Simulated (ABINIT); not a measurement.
# AlAs (F-43m) in ABINIT: settings compared

One crystal, AlAs, is run at these levels: LDA-PZ, LDA, PBE; tasks: band structure, equation of state.

Program: ABINIT 10.8.3 (patched build). These are calculated values, not measurements. Logs are shortened: lines on timing, memory, paths and dates and some standing lists are left out, and cuts for length are marked. The log counts tension as positive stress, the text compression.

## 1. The crystal as given

It takes space group F-43m (No. 216, cubic). Conventional cell: a = 5.661 Å, b = 5.661 Å, c = 5.661 Å, α = 90.00°, β = 90.00°, γ = 90.00°. As (site symmetry -43m) is surrounded by 4 Al at 2.45 Å. Around Al (site symmetry -43m) lie 4 As at 2.45 Å.

## 2. Band structure, LDA-PZ

run.abi reads:

```
# Datasets: ground state, then fixed potential
ndtset 2

# Pseudopotentials
pp_dirpath "./"
pseudos "As.LDA_PW-JTH_sp.xml, Al.LDA_PW-JTH.xml"

# Structure
acell 4.0027900669 4.0027900669 4.0027900669 Angstrom
rprim
     0.0000000000     0.7071067812     0.7071067812
     0.7071067812     0.0000000000     0.7071067812
     0.7071067812     0.7071067812     0.0000000000
ntypat 2
znucl 33 13
natom 2
typat 1 2
xred
     0.7500000000     0.7500000000     0.7500000000
     0.0000000000     0.0000000000     0.0000000000

# Plane-wave basis
ecut 20.0
pawecutdg 40.0

# Exchange and correlation
ixc 2

# Bands and occupations
occopt 3
tsmear 0.05 eV

# SCF cycle
nstep 100

# Output
iomode 3
prtwf 0
prteig 0
prtebands 0
enunit 2
prtden1 1

# Dataset 1
kptopt1 1
ngkpt1 8 8 8
nshiftk1 1
shiftk1 0.0 0.0 0.0
nband1 8
tolvrs1 1.0e-9

# Dataset 2: bands along G-X-W-K-G-L-U-W-L-K
iscf2 -2
getden2 1
nband2 12
nbdbuf2 2
tolwfr2 1.0e-12
kptopt2 -9
ndivsm2 5
prteig2 1
prtvol2 -3
kptbounds2
     0.0000000000     0.0000000000     0.0000000000
     0.5000000000     0.0000000000     0.5000000000
     0.5000000000     0.2500000000     0.7500000000
     0.3750000000     0.3750000000     0.7500000000
     0.0000000000     0.0000000000     0.0000000000
     0.5000000000     0.5000000000     0.5000000000
     0.6250000000     0.2500000000     0.6250000000
     0.5000000000     0.2500000000     0.7500000000
     0.5000000000     0.5000000000     0.5000000000
     0.3750000000     0.3750000000     0.7500000000
```

Potentials or basis: JTH PAW LDA v2.0 sp.

On the command line:

```
$ abinit run.abi > log 2>&1
```

run.abo:

```text
.Version 10.8.3 of ABINIT
 DATASET    1 : space group F-4 3 m (#216); Bravais cF (face-center cubic)
================================================================================
 Values of the parameters that define the memory need for DATASET  1.
     intxc =       0    ionmov =       0      iscf =      17    lmnmax =       8
     lnmax =       4     mgfft =      32  mpssoang =       2    mqgrid =    3001
     natom =       2  nloc_mem =       2    nspden =       1   nspinor =       1
    nsppol =       1      nsym =      24    n1xccc =       1    ntypat =       2
    occopt =       3   xclevel =       1
       mpw =        1325          nfft =       32768          nkpt =          29
 PAW method is used; the additional fine FFT grid is defined by:
   mgfftf=        45    nfftf =     91125
================================================================================
================================================================================

 DATASET    2 : space group F-4 3 m (#216); Bravais cF (face-center cubic)
================================================================================
 Values of the parameters that define the memory need for DATASET  2.
     intxc =       0    ionmov =       0      iscf =      -2    lmnmax =       8
     lnmax =       4     mgfft =      32  mpssoang =       2    mqgrid =    3001
     natom =       2  nloc_mem =       2    nspden =       1   nspinor =       1
    nsppol =       1      nsym =      24    n1xccc =       1    ntypat =       2
    occopt =       3   xclevel =       1
       mpw =        1326          nfft =       32768          nkpt =          87
 PAW method is used; the additional fine FFT grid is defined by:
   mgfftf=        45    nfftf =     91125
================================================================================
================================================================================

--------------------------------------------------------------------------------
------------- Echo of variables that govern the present computation ------------
--------------------------------------------------------------------------------
 -outvars: echo values of preprocessed input variables --------
            acell      7.5641769659E+00  7.5641769659E+00  7.5641769659E+00 Bohr
              amu      7.49215900E+01  2.69815390E+01
             ecut      2.00000000E+01 Hartree
           enunit           2
           getden1          0
           getden2          1
             iscf1         17
             iscf2         -2
[... 788 lines left out ...]
 kpt#   5, nband= 12, wtk=  1.00000, kpt=  0.1429  0.0000  0.1429 (reduced coord)
  -0.36014    0.00569    0.04511    0.04511    0.19449    0.19865    0.26278    0.26278
   0.33087    0.41807    0.44017    0.51147
 kpt#   6, nband= 12, wtk=  1.00000, kpt=  0.1786  0.0000  0.1786 (reduced coord)
  -0.35486   -0.01397    0.03600    0.03600    0.18276    0.21064    0.28010    0.28010
[... 229 lines left out ...]
 kpt#  83, nband= 12, wtk=  1.00000, kpt=  0.4306  0.4306  0.6389 (reduced coord)
  -0.30923   -0.12705   -0.03180    0.01939    0.17166    0.25932    0.29236    0.34007
   0.40783    0.44049    0.50512    0.59052
 kpt#  84, nband= 12, wtk=  1.00000, kpt=  0.4167  0.4167  0.6667 (reduced coord)
  -0.30611   -0.12391   -0.04555    0.01412    0.16477    0.27996    0.31213    0.32295
   0.40156    0.43213    0.53212    0.60146
 kpt#  85, nband= 12, wtk=  1.00000, kpt=  0.4028  0.4028  0.6944 (reduced coord)
  -0.30314   -0.12188   -0.05521    0.00926    0.15775    0.28312    0.32549    0.33297
   0.39450    0.42628    0.56388    0.61106
 kpt#  86, nband= 12, wtk=  1.00000, kpt=  0.3889  0.3889  0.7222 (reduced coord)
  -0.30071   -0.12170   -0.05951    0.00507    0.15163    0.26697    0.34905    0.35283
   0.38771    0.42462    0.59446    0.61825
 kpt#  87, nband= 12, wtk=  1.00000, kpt=  0.3750  0.3750  0.7500 (reduced coord)
  -0.29928   -0.12296   -0.05834    0.00170    0.14684    0.24853    0.36779    0.37098
   0.38704    0.43077    0.60252    0.63398
 Eigenvalues (   eV  ) for nkpt=  87  k points:
 kpt#   1, nband= 12, wtk=  1.00000, kpt=  0.0000  0.0000  0.0000 (reduced coord)
 -10.06389    1.84839    1.84839    1.84839    3.70292    6.12224    6.12224    6.12224
  10.55735   11.00571   11.00571   13.27828
 kpt#   2, nband= 12, wtk=  1.00000, kpt=  0.0357  0.0000  0.0357 (reduced coord)
 -10.04709    1.65126    1.79900    1.79900    3.90984    6.05365    6.19745    6.19745
  10.64475   10.76720   11.02874   13.31809
 kpt#   3, nband= 12, wtk=  1.00000, kpt=  0.0714  0.0000  0.0714 (reduced coord)
  -9.99693    1.21168    1.66181    1.66181    4.37326    5.86621    6.41193    6.41193
  10.17201   10.97044   11.09832   13.43787
 kpt#   4, nband= 12, wtk=  1.00000, kpt=  0.1071  0.0000  0.1071 (reduced coord)
  -9.91412    0.69263    1.46217    1.46217    4.90897    5.59991    6.73926    6.73926
   9.54362   11.21416   11.41880   13.63777
 kpt#   5, nband= 12, wtk=  1.00000, kpt=  0.1429  0.0000  0.1429 (reduced coord)
  -9.79993    0.15481    1.22741    1.22741    5.29240    5.40547    7.15059    7.15059
   9.00330   11.37615   11.97762   13.91791
 kpt#   6, nband= 12, wtk=  1.00000, kpt=  0.1786  0.0000  0.1786 (reduced coord)
  -9.65626   -0.38013    0.97968    0.97968    4.97326    5.73177    7.62192    7.62192
[... 230 lines left out ...]
  -8.41459   -3.45707   -0.86539    0.52754    4.67117    7.05647    7.95553    9.25391
  11.09754   11.98635   13.74497   16.06893
 kpt#  84, nband= 12, wtk=  1.00000, kpt=  0.4167  0.4167  0.6667 (reduced coord)
  -8.32979   -3.37177   -1.23946    0.38416    4.48360    7.61803    8.49355    8.78787
  10.92706   11.75887   14.47975   16.36667
 kpt#  85, nband= 12, wtk=  1.00000, kpt=  0.4028  0.4028  0.6944 (reduced coord)
  -8.24875   -3.31662   -1.50239    0.25210    4.29259    7.70418    8.85703    9.06050
  10.73487   11.59961   15.34386   16.62777
 kpt#  86, nband= 12, wtk=  1.00000, kpt=  0.3889  0.3889  0.7222 (reduced coord)
  -8.18261   -3.31162   -1.61926    0.13792    4.12613    7.26469    9.49816    9.60112
  10.55019   11.55452   16.17617   16.82330
 kpt#  87, nband= 12, wtk=  1.00000, kpt=  0.3750  0.3750  0.7500 (reduced coord)
  -8.14388   -3.34599   -1.58758    0.04636    3.99583    6.76285   10.00799   10.09478
  10.53176   11.72182   16.39531   17.25152

== END DATASET(S) ==============================================================
================================================================================

 -outvars: echo values of variables after computation  --------
            acell      7.5641769659E+00  7.5641769659E+00  7.5641769659E+00 Bohr
           etotal1    -8.6778995794E+00
            fcart1    -0.0000000000E+00 -0.0000000000E+00 -0.0000000000E+00
                      -0.0000000000E+00 -0.0000000000E+00 -0.0000000000E+00
            rprim      0.0000000000E+00  7.0710678120E-01  7.0710678120E-01
                       7.0710678120E-01  0.0000000000E+00  7.0710678120E-01
                       7.0710678120E-01  7.0710678120E-01  0.0000000000E+00
           strten1     3.7115059696E-05  3.7115059696E-05  3.7115059696E-05
                       0.0000000000E+00  0.0000000000E+00  0.0000000000E+00
           xangst      4.2456000000E+00  4.2456000000E+00  4.2456000000E+00
                       0.0000000000E+00  0.0000000000E+00  0.0000000000E+00
             xred      7.5000000000E-01  7.5000000000E-01  7.5000000000E-01
                       0.0000000000E+00  0.0000000000E+00  0.0000000000E+00
 Calculation completed.
```

Run time: 25 s. Hardware: 1 thread of Arm Neoverse V1, shared host; peak memory 0.11 GiB.

Results:

```
Free energy                                           : -236.1377 eV
Pressure                                              : -1.1 GPa
Band gap on the k mesh                                : 1.34 eV, indirect (least direct gap 1.85 eV)
Band gap along the path                               : 1.34 eV, indirect (least direct gap 1.85 eV)
Valence electrons inside the program's atomic spheres : As 2.82; Al 0.76
```

Levels at the corners of the path, in eV from the valence-band top:
```csv
point,band 2,band 3,band 4,band 5,band 6,band 7
Γ,0.00,0.00,0.00,1.85,4.27,4.27
X,-5.45,-2.17,-2.17,1.34,2.20,10.25
W,-5.11,-3.20,-2.84,4.27,5.59,5.65
K,-5.19,-3.44,-1.80,2.15,4.91,8.16
Γ,0.00,0.00,0.00,1.85,4.27,4.27
L,-5.60,-0.82,-0.82,2.01,4.66,4.66
U,-5.19,-3.44,-1.80,2.15,4.91,8.16
W,-5.11,-3.20,-2.84,4.27,5.59,5.65
L,-5.60,-0.82,-0.82,2.01,4.66,4.66
K,-5.19,-3.44,-1.80,2.15,4.91,8.16
```

Caveat: this set keeps more shells in the core, which shifts pressures and gaps.

## 3. Band structure, LDA

Changes to run.abi since step 2:

```diff
@@ -1,5 +1,3 @@
-# Datasets: ground state, then fixed potential
 ndtset 2
 
-# Pseudopotentials
 pp_dirpath "./"
@@ -7,4 +5,3 @@
 
-# Structure
-acell 4.0027900669 4.0027900669 4.0027900669 Angstrom
+acell 7.5641769609 7.5641769609 7.5641769609
 rprim
@@ -17,21 +14,16 @@
 typat 1 2
-xred
-     0.7500000000     0.7500000000     0.7500000000
+xcart
+     8.0230212347     8.0230212347     8.0230212347
      0.0000000000     0.0000000000     0.0000000000
 
-# Plane-wave basis
-ecut 20.0
+ecut 544.227725 eV
 pawecutdg 40.0
 
-# Exchange and correlation
-ixc 2
+ixc 7
 
-# Bands and occupations
 occopt 3
-tsmear 0.05 eV
+tsmear 0.00183747
 
-# SCF cycle
 nstep 100
 
-# Output
 iomode 3
@@ -42,4 +34,6 @@
 prtden1 1
+prtvha1 1
+prtvclmb1 1
+prtpot1 1
 
-# Dataset 1
 kptopt1 1
@@ -51,3 +45,2 @@
 
-# Dataset 2: bands along G-X-W-K-G-L-U-W-L-K
 iscf2 -2
@@ -58,3 +51,3 @@
 kptopt2 -9
-ndivsm2 5
+ndivsm2 6
 prteig2 1
```

Potentials or basis: JTH PAW LDA v2.0 sp.

On the command line:

```
$ abinit run.abi > log 2>&1
```

Run time: 28 s. Hardware: 1 thread of Arm Neoverse V1, shared host; peak memory 0.11 GiB.

The run converged. Its results:

```yaml
Free_energy: -236.0959 eV
Pressure: -1.1 GPa
Band_gap_on_the_k_mesh: 1.34 eV, indirect (least direct gap 1.85 eV)
Band_gap_along_the_path: 1.34 eV, indirect (least direct gap 1.85 eV)
Valence_electrons_inside_the_program's_atomic_spheres: As 2.82; Al 0.76
```

Levels at the corners of the path, in eV from the valence-band top:
```
point  band 1  band 2  band 3  band 4  band 5  band 6  band 7  band 8  band 9
    Γ  -11.91    0.00    0.00    0.00    1.85    4.28    4.28    4.28    8.71
    X   -9.96   -5.45   -2.17   -2.17    1.34    2.20   10.25   10.25   11.58
    W   -9.93   -5.11   -3.20   -2.84    4.27    5.59    5.65    6.02   10.54
    K   -9.99   -5.19   -3.43   -1.80    2.15    4.92    8.16    8.25    8.68
    Γ  -11.91    0.00    0.00    0.00    1.85    4.28    4.28    4.28    8.71
    L  -10.51   -5.60   -0.82   -0.82    2.01    4.67    4.67    7.63   11.03
    U   -9.99   -5.19   -3.43   -1.80    2.15    4.92    8.16    8.25    8.68
    W   -9.93   -5.11   -3.20   -2.84    4.27    5.59    5.65    6.02   10.54
    L  -10.51   -5.60   -0.82   -0.82    2.01    4.67    4.67    7.63   11.03
    K   -9.99   -5.19   -3.43   -1.80    2.15    4.92    8.16    8.25    8.68
```

Caveat: this set keeps more shells in the core, which shifts pressures and gaps. Expect the measured gap to be larger: semilocal functionals such as LDA lack the derivative discontinuity.

## 4. Band structure, PBE

Changes to run.abi since step 3:

```diff
@@ -1,7 +1,10 @@
+# Datasets: ground state, then fixed potential
 ndtset 2
 
+# Pseudopotentials
 pp_dirpath "./"
-pseudos "As.LDA_PW-JTH_sp.xml, Al.LDA_PW-JTH.xml"
+pseudos "As.upf, Al.upf"
 
-acell 7.5641769609 7.5641769609 7.5641769609
+# Structure
+acell 4.0027900669 4.0027900669 4.0027900669 Angstrom
 rprim
@@ -14,11 +17,13 @@
 typat 1 2
-xcart
-     8.0230212347     8.0230212347     8.0230212347
+xred
+     0.7500000000     0.7500000000     0.7500000000
      0.0000000000     0.0000000000     0.0000000000
 
-ecut 544.227725 eV
-pawecutdg 40.0
+# Plane-wave basis
+ecut 1142.878222 eV
 
-ixc 7
+# Exchange and correlation
+ixc 11
 
+# Bands and occupations
 occopt 3
@@ -26,4 +31,6 @@
 
+# SCF cycle
 nstep 100
 
+# Output
 iomode 3
@@ -32,8 +39,6 @@
 prtebands 0
-enunit 2
+enunit 1
 prtden1 1
-prtvha1 1
-prtvclmb1 1
-prtpot1 1
 
+# Dataset 1
 kptopt1 1
@@ -42,8 +47,9 @@
 shiftk1 0.0 0.0 0.0
-nband1 8
-tolvrs1 1.0e-9
+nband1 13
+tolvrs1 1.0e-10
 
+# Dataset 2: bands along G-X-W-K-G-L-U-W-L-K
 iscf2 -2
 getden2 1
-nband2 12
+nband2 17
 nbdbuf2 2
@@ -51,5 +57,4 @@
 kptopt2 -9
-ndivsm2 6
+ndivsm2 5
 prteig2 1
-prtvol2 -3
 kptbounds2
```

Potentials or basis: PseudoDojo NC SR PBE v0.5 standard.

On the command line:

```
$ abinit run.abi > log 2>&1
```

run.abo:

```text
.Version 10.8.3 of ABINIT
 DATASET    1 : space group F-4 3 m (#216); Bravais cF (face-center cubic)
================================================================================
 Values of the parameters that define the memory need for DATASET  1.
     intxc =       0    ionmov =       0      iscf =       7    lmnmax =       6
     lnmax =       6     mgfft =      48  mpssoang =       3    mqgrid =    3001
     natom =       2  nloc_mem =       1    nspden =       1   nspinor =       1
    nsppol =       1      nsym =      24    n1xccc =    2501    ntypat =       2
    occopt =       3   xclevel =       2
       mpw =        3996          nfft =      110592          nkpt =          29
================================================================================
================================================================================

 DATASET    2 : space group F-4 3 m (#216); Bravais cF (face-center cubic)
================================================================================
[... 1264 lines left out ...]
   1.76689    5.81015    8.54723   11.74576   11.89700   12.31479   13.35649   18.22964
  19.04782

== END DATASET(S) ==============================================================
================================================================================

 -outvars: echo values of variables after computation  --------
            acell      7.5641769659E+00  7.5641769659E+00  7.5641769659E+00 Bohr
           etotal1    -1.0841981622E+02
            fcart1    -5.0342230362E-29 -5.0342230362E-29  1.5102669109E-28
                       5.0342230362E-29  5.0342230362E-29 -1.5102669109E-28
            rprim      0.0000000000E+00  7.0710678120E-01  7.0710678120E-01
                       7.0710678120E-01  0.0000000000E+00  7.0710678120E-01
                       7.0710678120E-01  7.0710678120E-01  0.0000000000E+00
           strten1    -8.7267230786E-05 -8.7267230786E-05 -8.7267230786E-05
                       0.0000000000E+00  0.0000000000E+00  0.0000000000E+00
           xangst      4.2456000000E+00  4.2456000000E+00  4.2456000000E+00
                       0.0000000000E+00  0.0000000000E+00  0.0000000000E+00
             xred      7.5000000000E-01  7.5000000000E-01  7.5000000000E-01
                       0.0000000000E+00  0.0000000000E+00  0.0000000000E+00
 Calculation completed.
```

It took 3.4 min on 1 thread of Arm Neoverse V1, shared host; peak memory 0.17 GiB.

Results:

```yaml
Free_energy: -2950.2535 eV
Pressure: 2.6 GPa
Band_gap_on_the_k_mesh: 1.44 eV, indirect (least direct gap 2.05 eV)
Band_gap_along_the_path: 1.44 eV, indirect (least direct gap 2.05 eV)
Valence_electrons_inside_the_program's_atomic_spheres: As 12.43; Al 0.89
```

Levels at the corners of the path, in eV from the valence-band top:
```tsv
point	band 5	band 6	band 7	band 8	band 9	band 10	band 11	band 12	band 13	band 14
Γ	-34.45	-11.87	0.00	0.00	0.00	2.05	4.30	4.30	4.30	8.89
X	-34.45	-9.91	-5.42	-2.17	-2.17	1.44	2.30	10.33	10.33	11.76
W	-34.45	-9.87	-5.08	-3.17	-2.82	4.33	5.65	5.71	6.07	10.61
K	-34.45	-9.94	-5.17	-3.41	-1.80	2.24	4.98	8.18	8.33	8.75
Γ	-34.45	-11.87	0.00	0.00	0.00	2.05	4.30	4.30	4.30	8.89
L	-34.45	-10.45	-5.57	-0.82	-0.82	2.14	4.69	4.69	7.76	11.20
U	-34.45	-9.94	-5.17	-3.41	-1.80	2.24	4.98	8.18	8.33	8.75
W	-34.45	-9.87	-5.08	-3.17	-2.82	4.33	5.65	5.71	6.07	10.61
L	-34.45	-10.45	-5.57	-0.82	-0.82	2.14	4.69	4.69	7.76	11.20
K	-34.45	-9.94	-5.17	-3.41	-1.80	2.24	4.98	8.18	8.33	8.75
```

## 5. Equation of state, PBE

run.abi reads:

```
ndtset 7
getwfk -1
scalecart1 3*0.9795861087
scalecart2 3*0.9864848297
scalecart3 3*0.9932883884
scalecart4 3*1.0000000000
scalecart5 3*1.0066227096
scalecart6 3*1.0131594038
scalecart7 3*1.0196128224

pp_dirpath "./"
pseudos "As.GGA_PBE-JTH.xml, Al.GGA_PBE-JTH.xml"

acell 3*1.0
rprim
     0.0000000000     5.3486808231     5.3486808231
     5.3486808231     0.0000000000     5.3486808231
     5.3486808231     5.3486808231     0.0000000000
ntypat 2
znucl 33 13
natom 2
typat 1 2
xred
     0.7500000000     0.7500000000     0.7500000000
     0.0000000000     0.0000000000     0.0000000000

ecut 544.227725 eV
pawecutdg 40.0

kptopt 1
ngkpt 8 8 8
nshiftk 1
shiftk 0.0 0.0 0.0

ixc 11

nband 13
occopt 3
tsmear 0.05 eV

nstep 100
tolvrs 1.0e-9

iomode 3
prtwf 1
prtden 0
prteig 0
prtebands 0
enunit 2
```

Potentials or basis: JTH PAW PBE v2.0.

On the command line:

```
$ abinit run.abi > log 2>&1
```

Run time: 91 s. Hardware: 1 thread of Arm Neoverse V1, shared host; peak memory 0.14 GiB.

It converged, with:

```
Equilibrium volume                      : 23.50 Å³/atom
Bulk modulus                            : 67 GPa
Pressure derivative of the bulk modulus : 4.3
```

Energy against volume, from the lowest point:
```
volume (Å³/atom)  energy (meV/atom)
          21.314              50.50
          21.768              30.53
          22.221              15.99
          22.675               6.37
          23.128               1.18
          23.582               0.00
          24.035               2.42
```

Caveat: pressures at fixed basis lie under the slope of the energies.

## 6. The runs side by side

| task | level | potentials or basis | cutoff (eV) | fine-grid cutoff | gap on the mesh (eV) | pressure (GPa) |
| --- | --- | --- | --- | --- | --- | --- |
| band structure | LDA-PZ | JTH PAW LDA v2.0 sp | 544 | 1088.46 eV | 1.34 | -1.1 |
| band structure | LDA | JTH PAW LDA v2.0 sp | 544 | 1088.46 eV | 1.34 | -1.1 |
| band structure | PBE | PseudoDojo NC SR PBE v0.5 standard | 1143 | - | 1.44 | 2.6 |
| equation of state | PBE | JTH PAW PBE v2.0 | 544 | 1088.46 eV | - | - |

Alike in all rows: no spin polarisation; cell as given; k mesh 8 × 8 × 8; smearing fermi-dirac 0.05 eV.

Caveats: this set keeps more shells in the core, which shifts pressures and gaps (some runs); pressures at fixed basis lie under the slope of the energies (some runs).

Total energies depend on the potentials used, so only differences within one code and one set of settings carry meaning.
